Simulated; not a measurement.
# SbAs: changes ranked by their effect on the pressure

```xyz
2
Lattice="2.0127 1.1621 3.6123 -2.0127 1.1621 3.6123 0.0000 -2.3241 3.6123" Properties=species:S:1:pos:R:3 pbc="T T T"
Sb    0.0000    0.0000    5.4185
As    0.0000    0.0000    0.0000
```

Atoms are numbered in the order listed.

The cell is COD entry 9001315, as deposited and not checked against the literature; nothing was relaxed.

Theory: DFT, PBE, all-electron LAPW, scalar-relativistic.

The runs use a Γ-centred 11×11×11 k mesh, Fermi–Dirac smearing of 0.05 eV, basis error target 1 meV/atom, no spin polarisation.

Spin–orbit coupling is off unless a change turns it on.

In this reference run the pressure is -1.1 GPa (positive in compression). Each change below is made alone, on the same k mesh, with fractional coordinates held unless an atom is moved; x, y and z are the Cartesian axes.

Q: Order the changes by the shift of the pressure, most negative first.
A. functional pbesol
B. atom 2 (As) moved by (0.0000, 0.0000, 0.1200) Å
C. volume scaled by 1.02
D. functional r2scan
E. no relativity
F. volume scaled by 0.98

A: A (-3.0 GPa), D (-1.6 GPa), C (-1.2 GPa), E (0.0 GPa), B (+0.5 GPa), F (+1.3 GPa).

Time and hardware: 7 timed runs behind this (inputs of 2 atoms) took 17 to 85 s of wall time each (median 21 s), on one thread of various Intel Xeon processors. Launch command: `dft run input.yaml --threads 1 --pin off --max-ram 2048MiB --backend cpu --events-out ev --progress --plain --runs-dir out`. The hosts were shared, so the times are rough. The program was a development build.
